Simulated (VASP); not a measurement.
This VASP 6.6.1 run on CoO needs a look.

INCAR

```
SYSTEM = CoO
ALGO = None
EDIFF = 1E-6
EDIFFG = -0.005
ENCUT = 600
GGA = PS
IBRION = 2
ISIF = 3
ISMEAR = -1
ISPIN = 2
LASPH = .True.
LCHARG = .False.
LMAXMIX = 4
LORBIT = 11
LREAL = .False.
LWAVE = .False.
MAGMOM = 2 0
NELM = 90
NSW = 30
PREC = Accurate
SIGMA = 0.05
```

Contents of KPOINTS:

```
k-points
0
Gamma
  9 9 9
  0 0 0
```

Contents of POSCAR:

```
CoO
1.0
   -1.5080004400      1.5080004400      2.1072503600
    1.5080004400     -1.5080004400      2.1072503600
    1.5080004400      1.5080004400     -2.1072503600
Co O
1 1
Direct
    0.0000000000      0.0000000000      0.0000000000
    0.5000000000      0.5000000000      0.0000000000
```

Potentials or basis: VASP PAW PBE potentials, release 64 (Co, O).

Command:

```bash
$ cat potpaw_PBE.64/Co/POTCAR potpaw_PBE.64/O/POTCAR > POTCAR
$ mpirun -np 1 vasp_std > vasp.out
```

OUTCAR:

```text
SYSTEM = CoO
   EDIFF = 1E-6
   EDIFFG = -0.005
   ENCUT = 600
   GGA = PS
   IBRION = 2
   ISIF = 3
   ISMEAR = -1
   ISPIN = 2
   LASPH = .True.
   LORBIT = 11
   LREAL = .False.
   NELM = 90
   NSW = 30
   PREC = Accurate

 ion  position               nearest neighbor table
   1  0.000  0.000  0.000-   2 2.11   2 2.11   2 2.13   2 2.13   2 2.13   2 2.13
   2  0.500  0.500  0.000-   1 2.11   1 2.11   1 2.13   1 2.13   1 2.13   1 2.13

  LATTYP: Found a body centered tetragonal cell.
 ALAT       =     3.0160008800
 C/A-ratio  =     1.3973804676

  Lattice vectors:

 A1 = (  -1.5080004400,   1.5080004400,   2.1072503600)
[... 2513 lines left out ...]
------------------------ aborting loop because EDIFF is reached ----------------------------------------
[... 67 lines left out ...]
--------------------------------------- Ionic step       30  -------------------------------------------

 number of electron      15.0000000 magnetization      -0.1573856

 Free energy of the ion-electron system (eV)
  ---------------------------------------------------
  ext. energy  EPLUGINS =         0.00000000
  ---------------------------------------------------
  free energy    TOTEN  =       689.90122320 eV

  energy without entropy =      689.90489543  energy(sigma->0) =      689.90305932

 E-fermi :  40.3927     XC(G=0): -10.1616

 val. band max:       40.3637013689   @ k =   0.1111   0.1111   0.1111
 cond. band min:      40.3949831125   @ k =  -0.3333   0.4444   0.1111
 fundamental gap:      0.0312817437
 Fermi energy:        40.3927282900
[... 755 lines left out ...]
  FREE ENERGIE OF THE ION-ELECTRON SYSTEM (eV)
  ---------------------------------------------------
  free  energy   TOTEN  =       689.9012232007 eV

  energy  without entropy=      689.9048954313  energy(sigma->0) =      689.90305932

 total charge

# of ion       s       p       d       tot
------------------------------------------
    1        3.703   0.647   1.358   5.707
    2        0.414   0.179   0.000   0.593
--------------------------------------------------
tot          4.117   0.826   1.358   6.300

 magnetization (x)

# of ion       s       p       d       tot
------------------------------------------
    1        0.021  -0.008  -0.005   0.008
    2        0.020   0.000   0.000   0.020
--------------------------------------------------
tot          0.041  -0.007  -0.005   0.028
```

On the terminal:

```text
POSCAR found type information on POSCAR CoO
 POSCAR found :  2 types and       2 ions
[... 102 lines left out ...]
|     a few unoccupied bands to accelerate the convergence of                 |
|     molecul
```

Task: How did it end, and where is the flaw?

Result: The run did not converge. The input holds a flaw that was put in on purpose: no self-consistency without orbitals (ALGO = None).

Of two timed runs behind this (inputs of 2 atoms; 1 unconverged or failed), the shorter lasted 73 s of wall time and the longer 1.8 min, on one MPI rank of Intel Xeon 6975P-C (Granite Rapids). The hosts were shared with other jobs.
